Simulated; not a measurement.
## Relaxation of ZrO2

Method: DFT PBEsol, scalar-relativistic, plane waves, PAW. Settings: 420 eV cutoff, 6×6×8 k-mesh, Gaussian smearing of 0.02 eV, no spin polarisation.

What was changed in IrO2: Ir → Zr on all its sites, cell and atoms relaxed.

Input:

```yaml
crystal:
  lattice:
    - [4.850167847, 0.0, 0.0]
    - [0.0, 4.850167847, 0.0]
    - [0.0, 0.0, 3.2432045609]
  atoms:
    - { symbol: Zr, position: [0.5, 0.5, 0.5] }
    - { symbol: Zr, position: [0.0, 0.0, 0.0] }
    - { symbol: O, position: [0.6942422372, 0.6942422372, 0.0] }
    - { symbol: O, position: [0.8057577628, 0.1942422372, 0.5] }
    - { symbol: O, position: [0.3057577628, 0.3057577628, 0.0] }
    - { symbol: O, position: [0.1942422372, 0.8057577628, 0.5] }
basis:
  ecutwfc: 420
kpoints:
  mp_grid: { grid: [6, 6, 8] }
hamiltonian:
  xc: pbesol
scf:
  occupations: { method: gaussian, width: 0.02 }
output:
  forces: true
  stress: true
  eigenvalues: true
relax:
  adjacent_minimum: "off"
  f_tol: 0.01
  max_steps: 60
  cell: { stress_tol: 0.1 }
```

F is the free energy. Steps run on the plane waves of an earlier cell, but the last one, and at times one on the way, on a freshly chosen basis, so a repeated geometry can differ a little in energy.

Steps:

```json
{"step": "1", "F − F(1) (eV)": "0.0000", "largest force component (eV/Å)": "0.000", "V (Å³/atom)": "12.716", "P (GPa)": "-0.14"}
{"step": "2", "F − F(1) (eV)": "-0.0002", "largest force component (eV/Å)": "0.010", "V (Å³/atom)": "12.708", "P (GPa)": "0.05"}
{"step": "3", "F − F(1) (eV)": "-0.0002", "largest force component (eV/Å)": "0.003", "V (Å³/atom)": "12.710", "P (GPa)": "0.00"}
{"step": "4", "F − F(1) (eV)": "0.0000", "largest force component (eV/Å)": "0.002", "V (Å³/atom)": "12.710", "P (GPa)": "-0.01"}
```

Relaxed structure:

```
CELL_PARAMETERS angstrom
4.85113 0.00000 0.00000
0.00000 4.85113 0.00000
0.00000 0.00000 3.24047
ATOMIC_POSITIONS crystal
Zr 0.50000 0.50000 0.50000
Zr 0.00000 0.00000 0.00000
O 0.69432 0.69432 0.00000
O 0.80568 0.19432 0.50000
O 0.30568 0.30568 0.00000
O 0.19432 0.80568 0.50000
```

It takes space group P4_2/mnm (No. 136, tetragonal). Conventional cell: a = 4.851 Å, b = 4.851 Å, c = 3.240 Å, α = 90.00°, β = 90.00°, γ = 90.00°. Around Zr (site symmetry mmm) lie 6 O at 2.10 Å. Around O (site symmetry m2m) lie 3 Zr at 2.10 Å.

The run converged. The run took roughly 20 core-seconds.